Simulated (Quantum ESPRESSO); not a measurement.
# IrPt in Quantum ESPRESSO: the effect of target pressure

IrPt:

```xyz
2
Lattice="1.3924 0.8039 4.4997 -1.3924 0.8039 4.4997 0.0000 -1.6078 4.4997" Properties=species:S:1:pos:R:3 pbc="T T T"
Pt    0.0000    0.0000    6.7495
Ir    0.0000    0.0000    0.0000
```

The cell comes from a database or a generator and needn't be the stable form of this composition.

Alike in all runs:

```yaml
Program: Quantum ESPRESSO 7.5
Task: relaxation of cell and atoms
Functional: PBEsol
Potentials_or_basis: GBRV 1.5 PBEsol
Cutoff: 707 eV
Density_cutoff: 5633 eV
k_mesh: 11 × 11 × 11
Occupations: fermi-dirac, width 0.05 eV
Spin: no spin polarisation
```

Each run relaxes the cell or the atoms first.

```csv
target pressure,relaxed volume (Å³/atom)
0 GPa,14.50
2 GPa,14.42
5 GPa,14.29
10 GPa,14.10
20 GPa,?
30 GPa,13.47
```

Task: What does the run with target pressure 20 GPa give?

Result: Relaxed volume 13.77 Å³/atom.

Worked out: In Murnaghan's law V^(-B') rises as a straight line in P. The other rows fit best with B' = 5.8, V0 = 14.50 Å³/atom and B0 = 325 GPa, which gives 13.76 Å³/atom at 20 GPa, against the run's 13.77.

Cost: 6 timed runs behind this (PBEsol cell relaxation; inputs of 2 atoms) took 9.2 to 11 min of wall time each (median 9.5 min), on 2 MPI ranks of Arm Neoverse V2. Launch command: `OMP_NUM_THREADS=1 mpirun -n 2 pw.x -nk 2 -in pw.in > pw.out`. The hosts were shared, so the times are rough.
